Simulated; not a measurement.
# Which way does MgO + CaSe ⇌ MgSe + CaO run?

Plane-wave DFT with scalar-relativistic PAW potentials, cutoff 420 eV, Γ-centred meshes chosen by cell and gap, Gaussian smearing with energies taken to zero width. Every cell was relaxed (cell and atoms) in a run of its own, within the symmetry of its start. Functional: PBE.

Total energies hold large constants for each element; a whole number of eV per atom of each element is taken off below, which cancels in a balanced reaction.

| compound | lowest structure computed | structures tried | V (Å³/atom) | gap on mesh (eV) | E (eV per formula unit, common shift removed) |
| --- | --- | --- | --- | --- | --- |
| MgO | Fm-3m | 7 | 9.62 | 4.46 | -5.1390 |
| CaSe | Fm-3m | 4 | 26.44 | 2.08 | -4.0030 |
| MgSe | P6_3mc | 5 | 26.92 | 2.56 | -2.4025 |
| CaO | Fm-3m | 3 | 14.09 | 3.66 | -5.7228 |

Problem. Work out the reaction energy at 0 K.

Solution. ΔE = E(MgSe) + E(CaO) − E(MgO) − E(CaSe) = 1.017 eV, or 98 kJ per mole of reaction (254 meV/atom). The left side is lower: Mg takes O and Ca takes Se. Pauling's electronegativities (Ca 1.0, Mg 1.31; O 3.44, Se 2.55) would pair Ca with O, the most ionic bond; the result goes the other way, so matching of sizes, lattice energies or covalent bonding outweigh it. The smaller cation ends with the smaller anion, the pairing that gives the greater sum of ionic lattice energies, which go as 1/(r₊ + r₋). All four are computed as solids; where they are solids at ordinary conditions entropy changes little. A lower structure that wasn't tried would shift the value, and mixed crystals may lie lower than either side. This functional puts MgSe lowest in P6_3mc, which isn't its usual phase at room temperature.

Run times: 4 timed runs behind this (PBE cell relaxation; inputs of 2 to 4 atoms) needed 1.6 to 31 s of wall time each, on 1 to 4 threads of various AMD EPYC, Arm Neoverse and Intel Xeon processors. Launch command of the longest: `dft run input.yaml --threads 1 --pin off --max-ram 2560MiB --backend cpu --events-out ev --progress --plain --runs-dir out`. The hosts were shared, so the times are rough. The program was a development build.
